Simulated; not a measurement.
InCuO$_{2}$: do energies and stresses tell the same story?

Level of theory: DFT PBE+U, scalar-relativistic, plane waves, PAW.

Settings: cutoff 420 eV, Γ-centred mesh 9×9×9 on the computed 4-atom cell, Gaussian smearing of 0.02 eV; U_eff Cu 4.00 eV on the d shells (Löwdin-orthogonalised atomic orbitals); no spin polarisation.

Relaxed cell: R-3m, a = 3.349 Å, b = 3.349 Å, c = 17.646 Å, α = 90.00°, β = 90.00°, γ = 120.00°, 4 atoms in the primitive cell. Whether it is the stable form of this composition wasn't checked.

Energies at zero smearing and pressures from the stress tensor, at volumes with shape and atoms relaxed:
| V (Å³/atom) | E − E(first) (meV/atom) | P (GPa) |
| --- | --- | --- |
| 12.566 | 0.00 | 18.71 |
| 12.994 | -42.07 | 12.92 |
| 13.422 | -69.77 | 7.94 |
| 13.851 | -85.13 | 3.68 |
| 14.279 | -89.93 | 0.01 |
| 14.708 | -85.65 | -3.12 |
| 15.136 | -73.68 | -5.79 |
| 15.707 | -47.65 | -8.72 |

Check P = −dE/dV between neighbouring volumes, and get the bulk modulus from the pressures alone.

With 1 eV/Å³ = 160.2 GPa:
```csv
middle V (Å³/atom),−ΔE/ΔV (GPa),mean P (GPa)
12.780,15.734,15.811
13.208,10.362,10.431
13.637,5.744,5.811
14.065,1.793,1.842
14.493,-1.598,-1.560
14.922,-4.480,-4.455
15.422,-7.301,-7.254
```

The two differ by 0.08 GPa at most. The mean of two end pressures misses the average over a step by about ΔV² P″/12, up to 0.07 GPa here; with that taken off 0.01 GPa remains. Around V = 14.279 Å³/atom, the two neighbours give B = −V ΔP/ΔV = 14.279 × 6.80 / 0.857 = 113.4 GPa, against B0 = 112.2 GPa from the Birch–Murnaghan fit of the energies.

A ferromagnetic start lost its moments in a first run, so spin was left out; other magnetic orders weren't tried.

Wall-clock times with 4 atoms in the input, where recorded: PBE+U fixed-volume relaxation (7 runs), 37 to 45 s each; PBE+U single point, 53 s; PBE+U cell relaxation, 64 s. They ran on one thread (processor not recorded). This isn't a like-for-like benchmark. The program was a development build.
